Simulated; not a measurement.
# A run on Ti3AlC that went wrong

The input below was meant for crystalline Ti3AlC, with PBE, plane waves and PAW.

```yaml
crystal:
  lattice:
    - [4.16993733, 0.0, 0.0]
    - [0.0, 4.16993733, 0.0]
    - [0.0, 0.0, 4.16993733]
  atoms:
    - { symbol: Ti, position: [0.5, 0.5, 0.0] }
    - { symbol: Ti, position: [0.5, 0.0, 0.5] }
    - { symbol: Ti, position: [0.0, 0.5, 0.5] }
    - { symbol: Al, position: [0.0, 0.0, 0.0] }
    - { symbol: C, position: [0.5, 0.5, 0.5] }
basis:
  ecutwfc: 420
kpoints:
  mp_grid: { grid: [8, 8, 8] }
hamiltonian:
  xc: pbe
  hubbard: { sites: [{ species: Al, l: f, u_eff: 4.0 }] }
scf:
  occupations: { method: gaussian, width: 0.1 }
output:
  forces: true
  stress: true
  eigenvalues: true
```

Command:

```bash
dft run input.yaml --threads 1 --pin off --max-ram 2560MiB --backend cpu --events-out ev --progress --plain --runs-dir out
```

From the log:

```text
Error: inconsistent input (hamiltonian.hubbard.sites[].l, hamiltonian.hubbard.sites[].shell): the file of Al doesn't list 4f, and it can't be added: PBE doesn't bind the shell 4f of the free atom, whose level lies at +1.02 eV. Type an atom or ion with it (hamiltonian.pseudopotentials.projection_atoms), take another file or name another shell
```

Question: Name the fault and the cure.

Answer: The fault is a Hubbard U on a shell that the atom lacks. The term needs an orbital to project on. The cure is the entry removed.

Fix:

```diff
 hamiltonian:
-  hubbard: { sites: [{ species: Al, l: f, u_eff: 4.0 }] }
```

Result of the mended run: no gap, a pressure of 1.00 GPa.

The mended run took 9.3 s on 1 thread of Intel(R) Xeon(R) Processor @ 2.50GHz (Skylake/Cascade Lake), on a shared host, peak memory 0.39 GiB.